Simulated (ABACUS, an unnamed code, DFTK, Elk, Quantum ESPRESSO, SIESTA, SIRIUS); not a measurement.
# GaP: bulk modulus by level of theory

It takes space group F-43m (No. 216, cubic). Conventional cell: a = 5.451 Å, b = 5.451 Å, c = 5.451 Å, α = 90.00°, β = 90.00°, γ = 90.00°. Ga (site symmetry -43m) has 4 P at 2.36 Å as nearest neighbours. Around P (site symmetry -43m) lie 4 Ga at 2.36 Å.

| rung | level | program and potentials | cutoff (eV) | k mesh | smearing | core time | chip | bulk modulus (GPa) | notes |
| --- | --- | --- | --- | --- | --- | --- | --- | --- | --- |
| GGA | BP86 | ABACUS, PseudoDojo NC SR 0.5 PBE standard, plane waves | 1102 | 6 × 6 × 6 | fermi-dirac 0.05 | - | AMD EPYC 9R45 Zen 5 | 75.0 | potentials made for PBE; fit through 4 volumes |
| GGA | PBE | ABACUS, SPMS ONCV 1.0 PBE, plane waves | 1102 | 6 × 6 × 6 | fermi-dirac 0.05 | - | Intel Xeon 6975P-C Granite Rapids | 77.0 | fit through 4 volumes |
| LDA | LDA | Quantum ESPRESSO, PseudoDojo 0.4.1 SR LDA standard | 1088 | 8 × 8 × 8 | fermi-dirac 0.05 | - | Intel Xeon Platinum 8488C Sapphire Rapids | 90.1 | - |
| GGA | PBE | ABACUS, PseudoDojo NC SR 0.4.1 PBE standard, plane waves | 1102 | 8 × 8 × 8 | fermi-dirac 0.05 | - | Intel Xeon 6975P-C Granite Rapids | 76.8 | - |
| GGA | PBE | unnamed code, all-electron LAPW, scalar-relativistic | - | 8 × 8 × 8 | fermi-dirac 0.05 | 2.6 min | AMD EPYC 7R43 Zen 3 | 76.8 | - |
| GGA | PBEsol | SIRIUS, all-electron FP-LAPW, apw+lo standard | - | 8 × 8 × 8 | fermi-dirac 0.05 | - | Intel Xeon 6975P-C Granite Rapids | (a) | - |
| LDA | LDA | SIESTA, files PseudoDojo sr-lda-0.4.1-standard, DZP (energy shift 0.003 Ry; two zetas on semicore shells) | - | 8 × 8 × 8 | fermi-dirac 0.05 | - | Arm Neoverse V1 | 88.7 | atomic basis |
| GGA | PBEsol | SIESTA, files PseudoDojo sr-pbesol-0.4.1-standard, DZP (energy shift 0.003 Ry; two zetas on semicore shells) | - | 8 × 8 × 8 | fermi-dirac 0.05 | - | Intel Xeon Platinum 8488C Sapphire Rapids | 84.9 | atomic basis |
| non-local van der Waals functional | rev-vdW-DF2 | Quantum ESPRESSO, PseudoDojo 0.4.1 SR PBE standard | 1088 | 8 × 8 × 8 | fermi-dirac 0.05 | - | Intel Xeon Platinum 8259CL Skylake/Cascade Lake | 78.9 | potentials made for PBE |
| GGA | PBE | DFTK, PseudoDojo SR PBE 0.4.1 standard (PBE) | 1088 | 8 × 8 × 8 | fermi-dirac 0.05 | - | Intel Xeon Platinum 8488C Sapphire Rapids | (b) | - |
| GGA + dispersion | revPBE+D4 | Elk, all-electron APW+lo, large basis | - | 6 × 6 × 6 | fermi-dirac 0.05 | - | Arm Neoverse N1 | 88.7 | - |
| LDA | LDA | Elk, all-electron APW+lo, large basis | - | 8 × 8 × 8 | fermi-dirac 0.05 | - | Intel Xeon Skylake/Cascade Lake | (c) | - |

Times are single runs on shared hosts, so they are rough; meshes, cutoffs and the tasks' sizes weigh on the time. Task: equation of state. All rows: no spin polarisation. Smearing widths are in eV. The cell comes from a database and isn't always the measured one. Meshes differ between rows, which moves values too. Meshes are those of the run's cell of 2 atoms unless a note names another. Runs on faulty files, with rough fits or with known faults for this quantity aren't shown. No row holds spin-orbit coupling.

Estimate the values left out from the other rows.

(a) 85.2 GPa; (b) 76.7 GPa; (c) 90.0 GPa.

The version of Quantum ESPRESSO was 7.5.
